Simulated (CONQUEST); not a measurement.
## TaS2 under changes of volume

One of the cells (20.191 Å³/atom); the others are scaled copies at fixed shape and fractional positions:

```
CELL_PARAMETERS angstrom
3.33852 0.00000 0.00000
0.00000 5.78249 0.00000
0.00000 0.00000 12.55107
ATOMIC_POSITIONS crystal
Ta 0.00000 0.00000 0.25000
Ta 0.50000 0.50000 0.25000
Ta 0.00000 0.00000 0.75000
Ta 0.50000 0.50000 0.75000
S 0.00000 0.66667 0.62653
S 0.50000 0.16667 0.62653
S 0.00000 0.33333 0.12653
S 0.50000 0.83333 0.12653
S 0.00000 0.33333 0.37347
S 0.50000 0.83333 0.37347
S 0.00000 0.66667 0.87347
S 0.50000 0.16667 0.87347
```

The cell is a database's computed one.

* Program: CONQUEST 1.3
* Functional: LDA
* Potentials or basis: PseudoDojo NC LDA, DZP, grid of 32 × 60 × 120 points
* k mesh: 8 × 5 × 3
* Occupations: fermi-dirac, width 0.05 eV
* Spin: no spin polarisation

| volume (Å³/atom) | energy over the lowest point (meV/atom) | pressure (GPa) | largest force (eV/Å) |
| --- | --- | --- | --- |
| 18.980 | 5.08 | 3.7 | 0.992 |
| 19.384 | 0.00 | 0.5 | 0.622 |
| 19.788 | 2.52 | -2.4 | 0.269 |
| 20.191 | 11.68 | -4.8 | 0.046 |
| 20.595 | ? | ? | ? |
| 20.999 | 47.32 | -9.1 | 0.609 |
| 21.403 | 72.71 | -11.0 | 0.862 |

Problem. What does the run at 20.595 Å³/atom give?

Solution. Energy over the lowest point 26.74 meV/atom; pressure -7.1 GPa; largest force 0.342 eV/Å.

Worked out: A Birch-Murnaghan fit of order 3 (a polynomial in V^(-2/3)) to the other rows has its minimum at 19.45 Å³/atom with B0 = V·E''(V) = 141 GPa and B' = 4.4 at fixed shape and positions, which overstates the stiffness. It gives 26.82 meV/atom at 20.595 Å³/atom, against the run's 26.74, and -dE/dV = -7.1 GPa, against -7.1.

Energies are extrapolated to zero smearing.

Caveats: the basis of atomic orbitals isn't converged, which shifts pressures, moduli and gaps.

Time and hardware: 7 timed runs behind this (LDA equation of state) took 89 s to 1.7 min of wall time each (median 91 s), on one thread of AMD EPYC 9R45 (Zen 5). Launch command: `Conquest`. The hosts were shared with other jobs, which can slow a run.
